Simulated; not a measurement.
The system is TiTeSe.

```
Te Se Ti
1.0
     3.68513    0.00000    0.00000
    -1.84256    3.19141    0.00000
     0.00000    0.00000    6.63475
Te Se Ti
1 1 1
Direct
  0.66667 0.33333 0.25167
  0.33333 0.66667 0.76962
  0.00000 0.00000 0.97872
```

The cell comes from a database or a generator and needn't be the stable form of this composition.

Base run:

```yaml
Program: an electronic-structure code
Functional: PBEsol
Potentials_or_basis: built-in PAW
Cutoff: 420 eV
Density_cutoff: 1680 eV
k_mesh: 8 × 8 × 4
Occupations: fermi-dirac, width 0.05 eV
Spin: no spin polarisation
Hubbard_terms: Ti d U = 5 eV
```

Its results: band gap on the k mesh 0.08 eV, indirect (least direct gap 0.43 eV); pressure 1.8 GPa; largest force 0.450 eV/Å.

After a change of settings the same cell gave: band gap on the k mesh none (metal or under the smearing width); pressure -0.5 GPa; largest force 0.170 eV/Å. Which change was it?
A. hubbard terms from Ti d U = 5 eV to Ti d U = 1 eV
B. spin from no spin polarisation to spin-orbit coupling, no magnetisation; hubbard terms from Ti d U = 5 eV to none; hubbard projectors from ortho-atomic (the default) to none; potential files from those of the base run to others of the same set
C. hubbard terms from Ti d U = 5 eV to Ti d U = 3 eV
D. hubbard terms from Ti d U = 5 eV to none; hubbard projectors from ortho-atomic (the default) to none

C.

Caveats: this functional lacks dispersion, which binds the layers, so the pressure and a relaxed spacing across them are unreliable; the PAW data sets come from PBE, with cores solved anew for the run's functional, which leaves a small shift of forces and pressure; spin-orbit coupling is left out, which moves the levels of the heavy elements (some runs); U without spin polarisation on a metal has little footing (some runs).

Not every run made on this cell is shown here.

Wall-clock times with 3 atoms in the input: PBEsol+U band structure (7 runs), 15 to 20 s each; PBEsol band structure, 17 s; PBEsol band structure with spin-orbit coupling, 79 s. They ran on 2 threads of Arm Neoverse V1. Launch command: `dft run input.yaml --threads 2 --pin off --max-ram 5632MiB --backend cpu --events-out ev --progress --plain --runs-dir out`. The times give a sense of scale, and aren't a controlled comparison. The hosts were shared, so the times are rough. The program was a development build.
